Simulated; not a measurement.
Crystal: CrPdO2.

```
Pd Cr O
1.0
     1.47206    0.84989    6.01940
    -1.47206    0.84989    6.01940
     0.00000   -1.69978    6.01940
Pd Cr O
1 1 2
Cartesian
  0.0000 0.0000 0.0000
  0.0000 0.0000 9.0291
  0.0000 0.0000 2.0103
  0.0000 0.0000 16.0478
```

The cell is a database's computed one.

* Program: an electronic-structure code
* Task: relaxation of cell and atoms
* Functional: revPBE
* Potentials or basis: built-in PAW
* Cutoff: 420 eV (not typed: the program's choice for these potentials)
* k mesh: 10 × 10 × 10
* Occupations: fermi-dirac, width 0.05 eV
* Spin: collinear spin, ferromagnetic start
* Starting moments: [0.0, 3.0, 0.0, 0.0] μB

At the start: volume 11.30 Å³/atom.

Problem. Where does the relaxation end?

Solution. It ends after 7 steps and the volume is 11.80 Å³/atom (+4.5 %); space group R-3m (No. 166, to 0.05 Å); moment 2.82 μB per cell.

Step by step:
```
step  energy change (eV)  largest force (eV/Å)  volume (Å³)
   1              0.0000                0.1034        45.18
   2             -0.0363                0.0461        46.61
   3             -0.0383                0.0198        47.08
   4             -0.0382                0.0027        47.13
   5             -0.0467                0.0023        47.13
   6             -0.0465                0.0014        47.21
   7             -0.0468                0.0015        47.21
```

Final structure:
```
Pd Cr O
1.0
     1.49845    0.86513    6.06990
    -1.49845    0.86513    6.06990
     0.00000   -1.73027    6.06990
Pd Cr O
1 1 2
Direct
  0.00000 0.00000 0.00000
  0.50000 0.50000 0.50000
  0.11215 0.11215 0.11215
  0.88785 0.88785 0.88785
```

Caveat: the plane-wave basis is chosen anew once the cell has moved, so the energies of steps on either side of that aren't comparable; the pressure holds a Pulay correction of +0.5 GPa for the finite cutoff; a cell with one magnetic atom can't hold antiferromagnetic order, which such compounds often take; the PAW data sets come from PBE, with cores solved anew for the run's functional, which leaves a small shift of forces and pressure.

The revPBE cell relaxation behind this (4 atoms in its input) took 30 s of wall time on 2 threads of Intel Xeon 6975P-C (Granite Rapids), with a peak memory of 0.59 GiB. Launch command: `dft run input.yaml --threads 2 --pin off --max-ram 5632MiB --backend cpu --events-out ev --progress --plain --runs-dir out`. The host was shared with other jobs. The program was a development build.
